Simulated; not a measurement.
**Two runs on Zr$_{2}$Au**

The cell comes from COD entry 1510330, which wasn't checked; take it as a given geometry.

First run: DFT, PBE, PAW with the program's default frozen-core files, scalar-relativistic.

Command: `dft run input.yaml --threads 1 --pin off --max-ram 3072MiB --backend cpu --events-out ev --progress --plain --runs-dir out` The run took 64 s on 1 thread of Arm Neoverse V2, on a shared host.

```yaml
crystal:
  lattice:
    - [-1.636, 1.636, 5.75]
    - [1.636, -1.636, 5.75]
    - [1.636, 1.636, -5.75]
  atoms:
    - { symbol: Zr, position: [0.34, 0.34, 0.0] }
    - { symbol: Zr, position: [0.66, 0.66, 0.0] }
    - { symbol: Au, position: [0.0, 0.0, 0.0] }
kpoints:
  mp_grid: { grid: [17, 17, 17] }
  band_path:
    path:
      - [0.0, 0.0, 0.0]
      - [0.0, 0.0, 0.5]
      - [0.25, 0.25, 0.25]
      - [0.0, 0.5, 0.0]
      - [0.0, 0.0, 0.0]
      - [0.5, 0.5, -0.5]
      - [0.270238155, 0.729761845, -0.270238155]
      - [-0.270238155, 0.270238155, 0.270238155]
      - [0.0, 0.0, 0.0]
    npoints: 14
scf:
  occupations: { method: fermi_dirac, width: 0.05 }
hamiltonian:
  xc: pbe
  pseudopotentials: { kind: paw }
output:
  forces: true
  stress: true
  eigenvalues: true
  efg: { contact_densities: true }
  populations: true
  bader: true
  dos: { projected: true, de: 0.2, e_range: [-14, 8] }
  write_density: true
  write_potential: true
  elf: true
  volumetric_format: npy
```

Result: converged; pressure 5.01 GPa; largest force 0.074 eV/Å; 6 SCF iterations.

Spin polarisation is left out, and whether a magnetic state lies lower isn't shown here.

No spin–orbit coupling, which matters for the heavy atoms here.

A second input differs as follows:

```diff
@@ -24,4 +24,6 @@
 scf:
   occupations: { method: fermi_dirac, width: 0.05 }
+  convergence: { dr2_threshold: 0.0 }
+  max_iter: 80
 hamiltonian:
   xc: pbe
@@ -33,9 +35,3 @@
   efg: { contact_densities: true }
   populations: true
-  bader: true
-  dos: { projected: true, de: 0.2, e_range: [-14, 8] }
-  write_density: true
-  write_potential: true
-  elf: true
-  volumetric_format: npy
```

Task: What is wrong with it, and what does the program do?

Result: The fault is a threshold that can't be met. The run refused before any iteration. The log ends:
```
Error: invalid value for `scf.convergence.dr2_threshold`: must be finite and > 0; got 0 eV
```
